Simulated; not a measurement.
## Ti4AlN3: a ladder of calculations

Cell of run 1: a COD entry whose atoms were relaxed with PBE, the cell held.

Space group P6_3/mmc (No. 194); a = 2.9910, c = 23.3960 Å, γ = 120.00°.

```
site  Wyckoff  site symmetry       x       y       z
 Ti1       4e            3m.  0.0000  0.0000  0.1544
 Ti5       4f            3m.  0.3333  0.6667  0.0539
  Al       2c           -6m2  0.3333  0.6667  0.2500
 N11       2a           -3m.  0.0000  0.0000  0.0000
 N13       4f            3m.  0.6667  0.3333  0.1057
```

One atom of each set is listed.

All runs are DFT with the program (plane waves and PAW, scalar-relativistic unless spin–orbit coupling is named, Γ-centred meshes, Fermi–Dirac smearing where given) in this cell.

Run 1: PBE, atoms relaxed; 420 eV, 14×14×2 k-points, smearing 0.05 eV.
Run 2: r2SCAN, at the relaxed atoms; 500 eV, 14×14×2 k-points, smearing 0.05 eV.
Run 3: LDA, at the relaxed atoms; 420 eV, 14×14×2 k-points, smearing 0.05 eV.
Run 4: PBEsol, at the relaxed atoms; 420 eV, 14×14×2 k-points, smearing 0.05 eV.

```csv
run,Ti1 V_zz (η),Al V_zz (η),N11 V_zz (η),N13 V_zz (η)
1,1.41 (0.00),-4.20 (0.00),-0.31 (0.00),0.14 (0.00)
2,?,?,?,?
3,1.47 (0.00),-4.29 (0.00),-0.33 (0.00),0.15 (0.00)
4,1.44 (0.00),-4.14 (0.00),-0.33 (0.00),0.14 (0.00)
```

V_zz in 10²¹ V/m²; 4 of the 5 sets of like atoms are followed.

Q: Estimate the row of run 2.

A: Ti1: 1.33 (0.00); Al: -4.09 (0.00); N11: -0.30 (0.00); N13: 0.16 (0.00). It lies nearest to run 4, from whose tensors on these sites it differs by 0.11 at most (largest principal value of the difference, on Ti1).

With these PAW files V_zz is typically within 2 to 3 % of all-electron values, but misses above 10 % occur on Al. In runs 1, 2, 3, 4 there is no gap above 0.1 eV, so the gradients can move by 10 % or more with the k-mesh. In runs 3, 4 the atoms aren't at the calculated equilibrium (largest force 0.54, 0.32 eV/Å). The cell isn't the equilibrium one in runs 3, 4 (calculated pressure -11, -6 GPa), and the entry's cell may itself be off.

Cost: 4 timed runs behind this (inputs of 16 atoms) took 14 to 70 s of wall time each, on 4 threads of Intel Xeon Platinum 8259CL (Skylake/Cascade Lake). Launch command: `dft run input.yaml --threads 4 --pin off --max-ram 8192MiB --backend cpu --events-out ev --progress --plain --runs-dir out`. The hosts were shared, so the times are rough. The program was a development build.
